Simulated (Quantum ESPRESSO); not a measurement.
# HgS (Fm-3m) in Quantum ESPRESSO: further runs

Runs on HgS. Level: rev-vdW-DF2. Tasks: single point, equation of state.

Program: Quantum ESPRESSO 7.5. These are calculated values, not measurements. Logs are shortened: lines on timing, memory, paths and dates and some standing lists are left out, and cuts for length are marked.

## Step 1: The structure

Symmetry: Fm-3m, No. 225, cubic system. Conventional cell: a = 5.582 Å, b = 5.582 Å, c = 5.582 Å, α = 90.00°, β = 90.00°, γ = 90.00°. Around Hg (site symmetry m-3m) lie 6 S at 2.79 Å. S (site symmetry m-3m) has 6 Hg at 2.79 Å as nearest neighbours.

Measurements of this composition are mostly on another form, of space group No. 152.

## Step 2: Single point, rev-vdW-DF2, 20.43 Å³/atom

File pw.in:

```
&CONTROL
  calculation = 'scf'
  prefix = 'pwscf'
  outdir = './tmp'
  pseudo_dir = './pseudo'
  tprnfor = .true.
  tstress = .true.
  disk_io = 'nowf'
/
&SYSTEM
  ibrav = 0
  nat = 2
  ntyp = 2
  ecutwfc = 66
  nbnd = 20
  input_dft = 'vdw-df2-b86r'
  occupations = 'smearing'
  smearing = 'fd'
  degauss = 0.00367493
/
&ELECTRONS
  conv_thr = 4d-10
  electron_maxstep = 120
  mixing_beta = 0.5
/
ATOMIC_SPECIES
Hg   200.5920 Hg.upf
S     32.0600 S.upf
CELL_PARAMETERS angstrom
   0.0000000000    2.7337946267    2.7337946267
   2.7337946267    0.0000000000    2.7337946267
   2.7337946267    2.7337946267    0.0000000000
ATOMIC_POSITIONS crystal
Hg     0.0000000000    0.0000000000    0.0000000000
S      0.5000000000    0.5000000000    0.5000000000
K_POINTS automatic
8 8 8 0 0 0
```

Potentials or basis: PseudoDojo 0.4.1 SR PBE standard.

Launch:

```
$ OMP_NUM_THREADS=1 pw.x -in pw.in > pw.out
```

pw.out:

```text
This program is part of the open-source Quantum ESPRESSO suite
     for quantum simulation of materials; please cite
         "P. Giannozzi et al., J. Phys.:Condens. Matter 21 395502 (2009);
         "P. Giannozzi et al., J. Phys.:Condens. Matter 29 465901 (2017);
         "P. Giannozzi et al., J. Chem. Phys. 152 154105 (2020);
     in publications or presentations arising from this work. More details at

     IMPORTANT: XC functional enforced from input :
     Exchange-correlation= VDW-DF2-B86R
                           (   1   4  26   0   2   0   0)
     Any further DFT definition will be discarded
     Please, verify this is what you really want

     Message from routine setup:
     using ibrav=0 with symmetry is DISCOURAGED, use correct ibrav instead

     G-vector sticks info
     --------------------
     sticks:   dense  smooth     PW     G-vecs:    dense   smooth      PW
     Sum         955     955    295                19891    19891    3287

     Using Slab Decomposition

     bravais-lattice index     =            0
     lattice parameter (alat)  =       7.3060  a.u.
     unit-cell volume          =     275.7555 (a.u.)^3
     number of atoms/cell      =            2
     number of atomic types    =            2
     number of electrons       =        26.00
     number of Kohn-Sham states=           20
     kinetic-energy cutoff     =      66.0000  Ry
     charge density cutoff     =     264.0000  Ry
     scf convergence threshold =      4.0E-10
     mixing beta               =       0.5000
     number of iterations used =            8  plain     mixing
     Exchange-correlation= VDW-DF2-B86R
                           (   1   4  26   0   2   0   0)

     celldm(1)=   7.306001  celldm(2)=   0.000000  celldm(3)=   0.000000
     celldm(4)=   0.000000  celldm(5)=   0.000000  celldm(6)=   0.000000

     crystal axes: (cart. coord. in units of alat)
               a(1) = (   0.000000   0.707107   0.707107 )
               a(2) = (   0.707107   0.000000   0.707107 )
               a(3) = (   0.707107   0.707107   0.000000 )

     reciprocal axes: (cart. coord. in units 2 pi/alat)
               b(1) = ( -0.707107  0.707107  0.707107 )
               b(2) = (  0.707107 -0.707107  0.707107 )
               b(3) = (  0.707107  0.707107 -0.707107 )

     PseudoPot. # 1 for Hg read from file:
     Hg.upf
     Pseudo is Norm-conserving + core correction, Zval = 20.0
     Generated using ONCVPSP code by D. R. Hamann
     Using radial grid of 1262 points,  7 beta functions with:
                l(1) =   0
                l(2) =   0
                l(3) =   1
                l(4) =   1
                l(5) =   2
                l(6) =   2
                l(7) =   3

     PseudoPot. # 2 for S  read from file:
     S.upf
     Pseudo is Norm-conserving + core correction, Zval =  6.0
     Generated using ONCVPSP code by D. R. Hamann
     Using radial grid of 1146 points,  6 beta functions with:
                l(1) =   0
                l(2) =   0
                l(3) =   1
                l(4) =   1
                l(5) =   2
                l(6) =   2

     atomic species   valence    mass     pseudopotential
     Hg               20.00   200.59200     Hg( 1.00)
     S                 6.00    32.06000     S ( 1.00)

     48 Sym. Ops., with inversion, found

   Cartesian axes

     site n.     atom                  positions (alat units)
         1        Hg     tau(   1) = (   0.0000000   0.0000000   0.0000000  )
         2        S      tau(   2) = (   0.7071068   0.7071068   0.7071068  )

     number of k points=    29  Fermi-Dirac smearing, width (Ry)=  0.0037
                       cart. coord. in units 2pi/alat
        k(    1) = (   0.0000000   0.0000000   0.0000000), wk =   0.0039062
        k(    2) = (   0.0883883   0.0883883  -0.0883883), wk =   0.0312500
        k(    3) = (   0.1767767   0.1767767  -0.1767767), wk =   0.0312500
        k(    4) = (   0.2651650   0.2651650  -0.2651650), wk =   0.0312500
        k(    5) = (  -0.3535534  -0.3535534   0.3535534), wk =   0.0156250
        k(    6) = (   0.1767767   0.0000000   0.0000000), wk =   0.0234375
[... 21 lines left out ...]
        k(   28) = (  -0.7071068   0.1767767  -0.0000000), wk =   0.0468750
        k(   29) = (  -0.7071068   0.3535534   0.0000000), wk =   0.0234375

     Dense  grid:    19891 G-vectors     FFT dimensions: (  40,  40,  40)

     Initial potential from superposition of free atoms

     starting charge      25.9999, renormalised to      26.0000

     %%%%%%%%%%%%%%%%%%%%%%%%%%%%%%%%%%%%%%%%%%%%%%%%%%%%%%%%%%%%%%%%%%%%%%%%
     %                                                                      %
     % You are using vdW-DF, which was implemented by the Thonhauser group. %
     % Please cite the following two papers that made this development      %
     % possible and the two reviews that describe the various versions:     %
     %                                                                      %
     %   T. Thonhauser et al., PRL 115, 136402 (2015).                      %
     %   T. Thonhauser et al., PRB 76, 125112 (2007).                       %
     %   K. Berland et al., Rep. Prog. Phys. 78, 066501 (2015).             %
     %   D.C. Langreth et al., J. Phys.: Condens. Matter 21, 084203 (2009). %
     %                                                                      %
     % If you are calculating stress with vdW-DF, please also cite:         %
     %                                                                      %
     %   R. Sabatini et al., J. Phys.: Condens. Matter 24, 424209 (2012).   %
     %                                                                      %
     %%%%%%%%%%%%%%%%%%%%%%%%%%%%%%%%%%%%%%%%%%%%%%%%%%%%%%%%%%%%%%%%%%%%%%%%

     %%%%%%%%%%%%%%%%%%%%%%%%%%%%%%%%%%%%%%%%%%%%%%%%%%%%%%%%%%%%%%%%%%%%%%%%
     %                                                                      %
     %  vdW-DF NEWS:                                                        %
     %                                                                      %
     %  * vdW-DF3 is now available. DOI: 10.1021/acs.jctc.0c00471           %
     %    use with input_dft = 'vdW-DF3-opt1' or 'vdW-DF3-opt2'             %
     %                                                                      %
     %  * Unscreened and range-separated hybrid vdW-DF-cx functionals       %
     %    DOI: 10.1063/1.4986522 and 10.1088/1361-648X/ac2ad2               %
     %    use with input_dft = 'vdW-DF-cx0'    and 'vdW-DF-ahcx'            %
     %  * Unscreened and range-separated hybrid vdW-DF2-b86r functionals    %
     %    DOI: 10.1063/1.4986522 and DOI: 10.1103/PhysRevX.12.041003        %
     %    use with input_dft = 'vdW-DF2-br0' and 'vdW-DF2-ahbr'             %
     %                                                                      %
     %%%%%%%%%%%%%%%%%%%%%%%%%%%%%%%%%%%%%%%%%%%%%%%%%%%%%%%%%%%%%%%%%%%%%%%%

     Starting wfcs are   14 randomized atomic wfcs +    6 random wfcs

     Self-consistent Calculation

     iteration #  1     ecut=    66.00 Ry     beta= 0.50
     Davidson diagonalization with overlap
     ethr =  1.00E-02,  avg # of iterations =  6.8

     Threshold (ethr) on eigenvalues was too large:
     Diagonalizing with lowered threshold

     Davidson diagonalization with overlap
     ethr =  4.02E-04,  avg # of iterations =  2.1

     total energy              =    -355.26052101 Ry
     estimated scf accuracy    <       0.10493429 Ry

     iteration #  2     ecut=    66.00 Ry     beta= 0.50
     Davidson diagonalization with overlap
     ethr =  4.04E-04,  avg # of iterations =  2.5

     total energy              =    -355.29280131 Ry
     estimated scf accuracy    <       0.01700268 Ry

     iteration #  3     ecut=    66.00 Ry     beta= 0.50
     Davidson diagonalization with overlap
     ethr =  6.54E-05,  avg # of iterations =  2.3

     total energy              =    -355.29584371 Ry
     estimated scf accuracy    <       0.00067523 Ry
[... 26 lines left out ...]
     total energy              =    -355.29590725 Ry
     estimated scf accuracy    <          6.6E-09 Ry

     iteration #  8     ecut=    66.00 Ry     beta= 0.50
     Davidson diagonalization with overlap
     ethr =  2.54E-11,  avg # of iterations =  2.7

     total energy              =    -355.29590725 Ry
     estimated scf accuracy    <          6.8E-09 Ry

     iteration #  9     ecut=    66.00 Ry     beta= 0.50
     Davidson diagonalization with overlap
     ethr =  2.54E-11,  avg # of iterations =  2.0

     End of self-consistent calculation

          k = 0.0000 0.0000 0.0000 (  2445 PWs)   bands (ev):

  -103.0018 -51.4440 -51.4440 -51.4440  -2.3090   4.8561   4.8561   4.8561
     4.8688   4.8688   9.9219   9.9219   9.9219  10.5577  20.9035  20.9035
    20.9035  21.9557  22.5265  22.5265

          k = 0.0884 0.0884-0.0884 (  2508 PWs)   bands (ev):

  -103.0018 -51.4444 -51.4441 -51.4441  -2.1595   4.7554   4.7554   4.8082
     4.9108   4.9108   8.4601  10.1385  10.1385  12.0845  19.2330  20.2754
    20.2754  21.7984  21.7984  21.9936

          k = 0.1768 0.1768-0.1768 (  2511 PWs)   bands (ev):

  -103.0018 -51.4452 -51.4442 -51.4442  -1.7544   4.5124   4.5124   4.5827
     5.0418   5.0418   7.0920  10.6644  10.6644  13.6265  17.3883  18.6234
    18.6234  21.9289  22.1760  22.1760
[... 91 lines left out ...]
          k =-0.0884-0.6187 0.6187 (  2488 PWs)   bands (ev):

  -103.0018 -51.4461 -51.4451 -51.4449  -1.2327   4.5780   4.9091   5.0999
     5.3243   5.5630   7.0036   8.1219   8.9781  10.8148  17.9798  19.8753
    21.1010  21.9123  24.8118  25.6124

          k = 0.0000-0.5303 0.5303 (  2502 PWs)   bands (ev):

  -103.0018 -51.4459 -51.4455 -51.4448  -1.1120   4.5045   4.6423   4.9712
     5.2949   5.6062   6.9930   7.3901   9.6908  12.1234  17.7120  19.4300
    19.8934  21.9634  23.5520  26.3439

          k =-0.7071 0.0000 0.0000 (  2498 PWs)   bands (ev):

  -103.0018 -51.4463 -51.4450 -51.4450  -1.2653   4.5581   5.0658   5.3583
     5.3583   6.0636   6.5588   8.5924   8.5924   9.5253  17.9700  20.5779
    22.1661  22.1661  25.1632  25.1632

          k = 0.3536 0.1768 0.0000 (  2502 PWs)   bands (ev):

  -103.0018 -51.4454 -51.4447 -51.4444  -1.5245   4.2345   4.5968   4.6990
     5.0565   5.1856   7.2751   9.2452  10.6719  13.8652  16.7234  18.2711
    19.0381  21.0642  24.1462  25.0898

          k =-0.2652-0.4419 0.6187 (  2488 PWs)   bands (ev):

  -103.0018 -51.4459 -51.4449 -51.4445  -1.1954   4.1929   4.4141   4.6470
     5.1680   5.2888   6.6834   9.1962  10.6058  13.8903  16.3261  18.3631
    18.6214  21.9637  24.3240  24.9702

          k =-0.1768-0.3536 0.5303 (  2494 PWs)   bands (ev):
[... 11 lines left out ...]
          k =-0.0884-0.4419 0.6187 (  2498 PWs)   bands (ev):

  -103.0018 -51.4459 -51.4454 -51.4449  -1.1030   4.4467   4.6504   4.8190
     5.3093   5.5771   6.7531   8.2324   8.9892  13.0167  17.5178  18.7105
    19.4203  22.7185  24.0737  25.5959

          k = 0.0000-0.3536 0.5303 (  2490 PWs)   bands (ev):

  -103.0018 -51.4458 -51.4455 -51.4447  -1.0805   4.2925   4.5439   4.7508
     5.2602   5.4467   6.8554   8.1034   9.7657  13.8000  16.7538  18.5554
    18.9831  22.7493  23.4300  26.3441

          k =-0.7071 0.1768-0.0000 (  2496 PWs)   bands (ev):

  -103.0018 -51.4461 -51.4452 -51.4450  -1.1788   4.6005   4.7688   5.0889
     5.3584   5.9281   7.0168   7.7104   8.3861  11.5961  18.0645  19.8768
    19.9768  22.8114  24.7908  25.1328

          k =-0.7071 0.3536 0.0000 (  2488 PWs)   bands (ev):

  -103.0018 -51.4456 -51.4456 -51.4450  -1.0859   4.4250   4.7645   4.7645
     5.3586   5.8508   7.4525   7.7928   7.7928  13.6071  17.6678  18.7016
    18.7016  24.0020  24.0020  25.1030

     the Fermi energy is    11.3485 ev

!    total energy              =    -355.29590725 Ry
     estimated scf accuracy    <          5.2E-11 Ry
     smearing contrib. (-TS)   =      -0.00060966 Ry
     internal energy E=F+TS    =    -355.29529760 Ry

     The total energy is F=E-TS. E is the sum of the following terms:
     one-electron contribution =    -165.93906012 Ry
     hartree contribution      =      90.95224986 Ry
     xc contribution           =     -61.52394602 Ry
     ewald contribution        =    -218.78454131 Ry

     convergence has been achieved in   9 iterations

     Forces acting on atoms (cartesian axes, Ry/au):

     atom    1 type  1   force =    -0.00000000    0.00000000    0.00000000
     atom    2 type  2   force =     0.00000000   -0.00000000    0.00000000

     Total force =     0.000000     Total SCF correction =     0.000000

     Computing stress (Cartesian axis) and pressure

          total   stress  (Ry/bohr**3)                   (kbar)     P=       24.24
   0.00016477  -0.00000000  -0.00000000           24.24       -0.00       -0.00
  -0.00000000   0.00016477   0.00000000           -0.00       24.24        0.00
  -0.00000000   0.00000000   0.00016477           -0.00        0.00       24.24

=------------------------------------------------------------------------------=
   JOB DONE.
=------------------------------------------------------------------------------=
```

Run time: 75 s. Hardware: 1 thread of Arm Neoverse V2, shared host; peak memory 0.11 GiB.

Results:

```yaml
Free_energy: -4834.0471 eV
Pressure: 2.4 GPa
Band_gap_on_the_k_mesh: none (metal or under the smearing width)
```

Caveat: the potentials were made for another functional, which shifts forces and pressure.

## Step 3: Single point, rev-vdW-DF2, 20.87 Å³/atom

pw.in: that of step 2 with these lines changed.

```diff
@@ -29,5 +29,5 @@
 CELL_PARAMETERS angstrom
-   0.0000000000    2.7337946267    2.7337946267
-   2.7337946267    0.0000000000    2.7337946267
-   2.7337946267    2.7337946267    0.0000000000
+   0.0000000000    2.7530473358    2.7530473358
+   2.7530473358    0.0000000000    2.7530473358
+   2.7530473358    2.7530473358    0.0000000000
 ATOMIC_POSITIONS crystal
```

Potentials or basis: PseudoDojo 0.4.1 SR PBE standard.

Launch:

```
$ OMP_NUM_THREADS=1 pw.x -in pw.in > pw.out
```

It took 77 s on 1 thread of Arm Neoverse V2, shared host; peak memory 0.11 GiB.

The run converged. Its results:

```
Free energy            : -4834.0556 eV
Pressure               : 0.7 GPa
Band gap on the k mesh : none (metal or under the smearing width)
```

Caveat: the potentials were made for another functional, which shifts forces and pressure.

## Step 4: Single point, rev-vdW-DF2, 21.30 Å³/atom

pw.in: that of step 3 with these lines changed.

```diff
@@ -29,5 +29,5 @@
 CELL_PARAMETERS angstrom
-   0.0000000000    2.7530473358    2.7530473358
-   2.7530473358    0.0000000000    2.7530473358
-   2.7530473358    2.7530473358    0.0000000000
+   0.0000000000    2.7720344692    2.7720344692
+   2.7720344692    0.0000000000    2.7720344692
+   2.7720344692    2.7720344692    0.0000000000
 ATOMIC_POSITIONS crystal
```

Launch:

```
$ OMP_NUM_THREADS=1 pw.x -in pw.in > pw.out
```

Run time: 77 s. Hardware: 1 thread of Arm Neoverse V2, shared host; peak memory 0.11 GiB.

The run converged. Its results:

| Property | Result |
| --- | --- |
| Free energy | -4834.0555 eV |
| Pressure | -0.8 GPa |
| Band gap on the k mesh | none (metal or under the smearing width) |

Caveat: the potentials were made for another functional, which shifts forces and pressure.

## Step 5: Single point, rev-vdW-DF2, 21.74 Å³/atom

pw.in: that of step 4 with these lines changed.

```diff
@@ -29,5 +29,5 @@
 CELL_PARAMETERS angstrom
-   0.0000000000    2.7720344692    2.7720344692
-   2.7720344692    0.0000000000    2.7720344692
-   2.7720344692    2.7720344692    0.0000000000
+   0.0000000000    2.7907650000    2.7907650000
+   2.7907650000    0.0000000000    2.7907650000
+   2.7907650000    2.7907650000    0.0000000000
 ATOMIC_POSITIONS crystal
```

Launch:

```
$ OMP_NUM_THREADS=1 pw.x -in pw.in > pw.out
```

It took 76 s on 1 thread of Arm Neoverse V2, shared host; peak memory 0.11 GiB.

Results (log left out):

| Item | Value |
| --- | --- |
| Free energy | -4834.0478 eV |
| Pressure | -2.1 GPa |
| Band gap on the k mesh | none (metal or under the smearing width) |

Caveat: the potentials were made for another functional, which shifts forces and pressure.

## Step 6: Single point, rev-vdW-DF2, 22.17 Å³/atom

pw.in: that of step 5 with these lines changed.

```diff
@@ -29,5 +29,5 @@
 CELL_PARAMETERS angstrom
-   0.0000000000    2.7907650000    2.7907650000
-   2.7907650000    0.0000000000    2.7907650000
-   2.7907650000    2.7907650000    0.0000000000
+   0.0000000000    2.8092474260    2.8092474260
+   2.8092474260    0.0000000000    2.8092474260
+   2.8092474260    2.8092474260    0.0000000000
 ATOMIC_POSITIONS crystal
```

Potentials or basis: PseudoDojo 0.4.1 SR PBE standard.

Launch:

```
$ OMP_NUM_THREADS=1 pw.x -in pw.in > pw.out
```

It took 76 s on 1 thread of Arm Neoverse V2, shared host; peak memory 0.11 GiB.

It converged, with:

| Property | Result |
| --- | --- |
| Free energy | -4834.0333 eV |
| Pressure | -3.3 GPa |
| Band gap on the k mesh | none (metal or under the smearing width) |

Caveat: the potentials were made for another functional, which shifts forces and pressure.

## Step 7: Single point, rev-vdW-DF2, 22.60 Å³/atom

pw.in: that of step 6 with these lines changed.

```diff
@@ -29,5 +29,5 @@
 CELL_PARAMETERS angstrom
-   0.0000000000    2.8092474260    2.8092474260
-   2.8092474260    0.0000000000    2.8092474260
-   2.8092474260    2.8092474260    0.0000000000
+   0.0000000000    2.8274898036    2.8274898036
+   2.8274898036    0.0000000000    2.8274898036
+   2.8274898036    2.8274898036    0.0000000000
 ATOMIC_POSITIONS crystal
```

Launch:

```
$ OMP_NUM_THREADS=1 pw.x -in pw.in > pw.out
```

Run time: 76 s. Hardware: 1 thread of Arm Neoverse V2, shared host; peak memory 0.11 GiB.

The run converged. Its results:

```yaml
Free_energy: -4834.0129 eV
Pressure: -4.3 GPa
Band_gap_on_the_k_mesh: none (metal or under the smearing width)
```

Caveat: the potentials were made for another functional, which shifts forces and pressure.

## Step 8: Single point, rev-vdW-DF2, 23.04 Å³/atom

pw.in: that of step 7 with these lines changed.

```diff
@@ -29,5 +29,5 @@
 CELL_PARAMETERS angstrom
-   0.0000000000    2.8274898036    2.8274898036
-   2.8274898036    0.0000000000    2.8274898036
-   2.8274898036    2.8274898036    0.0000000000
+   0.0000000000    2.8454997784    2.8454997784
+   2.8454997784    0.0000000000    2.8454997784
+   2.8454997784    2.8454997784    0.0000000000
 ATOMIC_POSITIONS crystal
```

Launch:

```
$ OMP_NUM_THREADS=1 pw.x -in pw.in > pw.out
```

Run time: 76 s. Hardware: 1 thread of Arm Neoverse V2, shared host; peak memory 0.11 GiB.

The run converged. Its results:

```
Free energy            : -4833.9873 eV
Pressure               : -5.2 GPa
Band gap on the k mesh : none (metal or under the smearing width)
```

Caveat: the potentials were made for another functional, which shifts forces and pressure.

## Step 9: Equation of state, rev-vdW-DF2

Potentials or basis: PseudoDojo 0.4.1 SR PBE standard.

This step only gathers the single runs of the series.

What came out:

```yaml
Equilibrium_volume: 21.08 Å³/atom
Bulk_modulus: 73 GPa
Pressure_derivative_of_the_bulk_modulus: 5.2
```

Energy against volume, from the lowest point:
```csv
volume (Å³/atom),energy (meV/atom)
20.431,4.28
20.866,0.00
21.301,0.06
21.736,3.93
22.170,11.17
22.605,21.37
23.040,34.17
```

Caveat: the potentials were made for another functional, which shifts forces and pressure.
